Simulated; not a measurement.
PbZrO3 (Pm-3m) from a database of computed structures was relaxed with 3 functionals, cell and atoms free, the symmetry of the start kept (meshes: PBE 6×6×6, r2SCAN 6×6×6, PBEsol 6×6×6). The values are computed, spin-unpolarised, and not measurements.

The PBE result:
```cif
data_structure
_symmetry_space_group_name_H-M 'Pm-3m'
_symmetry_Int_Tables_number 221
_cell_length_a 4.1864
_cell_length_b 4.1864
_cell_length_c 4.1864
_cell_angle_alpha 90.000
_cell_angle_beta 90.000
_cell_angle_gamma 90.000
_cell_volume 73.37
loop_
_atom_site_label
_atom_site_type_symbol
_atom_site_symmetry_multiplicity
_atom_site_Wyckoff_symbol
_atom_site_fract_x
_atom_site_fract_y
_atom_site_fract_z
_atom_site_occupancy
Zr1 Zr 1 a 0.00000 0.00000 0.00000 1
Pb1 Pb 1 b 0.50000 0.50000 0.50000 1
O1 O 3 d 0.50000 0.00000 0.00000 1
```

Space group Pm-3m (No. 221), cubic; a = 4.186 Å in the conventional setting, 14.67 Å³ an atom. Zr has 6 O at 2.09 Å; Pb has 12 O at 2.96 Å; O has 2 Zr at 2.09 Å and 4 Pb at 2.96 Å.

Question: Order the functionals by the relaxed volume, smallest first.
A. r2SCAN
B. PBE
C. PBEsol

Answer: C (14.20 Å³/atom), A (14.39 Å³/atom), B (14.67 Å³/atom).

Question: How does the cell change with PBEsol?

Answer: a = 4.141 Å; the volume differs by -3.2 % from PBE's. Zr is surrounded by 6 O at 2.07 Å; Pb is surrounded by 12 O at 2.93 Å; O is surrounded by 2 Zr at 2.07 Å and 4 Pb at 2.93 Å.

Question: What lattice does r2SCAN give?

Answer: a = 4.160 Å; the volume differs by -1.9 % from PBE's. Around Zr lie 6 O at 2.08 Å; around Pb lie 12 O at 2.94 Å; around O lie 2 Zr at 2.08 Å and 4 Pb at 2.94 Å.

Question: Held at the r2SCAN cell, what mean stress does PBE find, and does its sign point to its own minimum?

Answer: Yes. PBE +3.14 GPa, and its relaxed volume is +2.0 % from r2SCAN's. Compression counts positive, so a positive stress asks for a larger cell.

Wall-clock times with 5 atoms in the input: PBE band structure, 1.4 s; PBE relaxation, 3.7 s; PBEsol relaxation, 4.4 s; r2SCAN relaxation, 6.2 s. They ran on 4 threads of Arm Neoverse V2. Launch command: `dft run input.yaml --threads 4 --pin off --max-ram 6451MiB --backend cpu --events-out ev --progress --plain --runs-dir out`. This isn't a like-for-like benchmark. The hosts were shared, and the program was a development build.
